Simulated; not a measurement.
Predict the output of the script below (Python API).

`pipeline.py`
```python
"""From the given cell of LaSb to a relaxed cell, its gap and its density of states."""

import warnings

import dft as az
from ase import Atoms
import numpy as np


def count_gap(report):
    # lowest empty less highest filled band, counting bands; zero where they overlap
    return max(report.get("gap_by_band_count_ev") or 0.0, 0.0)


def configured(crystal, spacing):
    return (
        crystal.calculation()
        .basis(550)
        .pseudopotentials("paw")
        .occupations("fermi_dirac", width=0.1)
        .kpoints(spacing=spacing)
    )


def main() -> None:
    warnings.simplefilter("ignore", az.DeckWarning)

    atoms = Atoms(
        ["La", "Sb"],
        scaled_positions=[
            (0.0, 0.0, 0.0),
            (0.5, 0.5, 0.5),
        ],
        cell=[
            (0.0, 3.245, 3.245),
            (3.245, 0.0, 3.245),
            (3.245, 3.245, 0.0),
        ],
        pbc=True,
    )
    system = az.Crystal.from_ase(atoms)

    relaxed = configured(system, 0.34).relax(cell=True, force_tolerance=0.01, max_steps=40).checkpoint(write="relax.run", compress=False).run(threads=1, pin="off")
    cell = np.asarray(relaxed.lattice.cell_ang)
    print("relaxed edges (A):", np.linalg.norm(cell, axis=1).round(4), " volume:", round(abs(np.linalg.det(cell)), 3), "A^3")
    for site in relaxed.lattice.sites:
        print(" ", site.symbol, np.round(site.position_frac, 4) + 0.0)

    final = az.Crystal.from_checkpoint("relax.run")
    outcome = configured(final, 0.26).functional("pbesol").stress().band_table().density_of_states(energy_step=0.05).run(threads=1, pin="off")
    summary = outcome.report
    dos = outcome.density_of_states()
    print(f"pressure at the relaxed cell {np.trace(summary['stress_gpa']) / 3:.3f} GPa, gap by band count {count_gap(summary):.3f} eV")
    if count_gap(summary) == 0:
        print("states/eV at the Fermi level:", round(float(np.interp(dos.fermi_ev, dos.energies_ev, dos.spin_summed_g_bin_mean_per_ev)), 3))


if __name__ == "__main__":
    main()
```

Running `python pipeline.py` prints:
```text
relaxed edges (A): [4.6325 4.6325 4.6325]  volume: 70.296 A^3
  La [0. 0. 0.]
  Sb [0.5 0.5 0.5]
pressure at the relaxed cell -2.373 GPa, gap by band count 0.000 eV
states/eV at the Fermi level: 0.104
```

The mesh is modest for a metal, so energies can be off by several to tens of meV an atom and pressures by half a GPa or more; differences at equal mesh fare better. Only differences from the Fermi energy are physical; the zero of the scale is a convention. A gap by band count of zero or less means overlapping bands, a metal. The starting cell is as deposited in a crystallographic database; the results hold for this polymorph, which needn't be the stable one. Levels are Kohn-Sham eigenvalues on this mesh, without spin-orbit coupling. Where the second run takes another functional or mesh than the relaxation, its pressure isn't zero; pressure is positive in compression. The computed bands are complete only to about 1.8 eV above the Fermi level; beyond that the density of states is undercounted. The whole script took 6.2 s on 1 thread of Intel(R) Xeon(R) Platinum 8488C (Sapphire Rapids) (shared host), peak memory 0.5 GiB.

(Lines on the test bed's own set-up are left out of the output.)
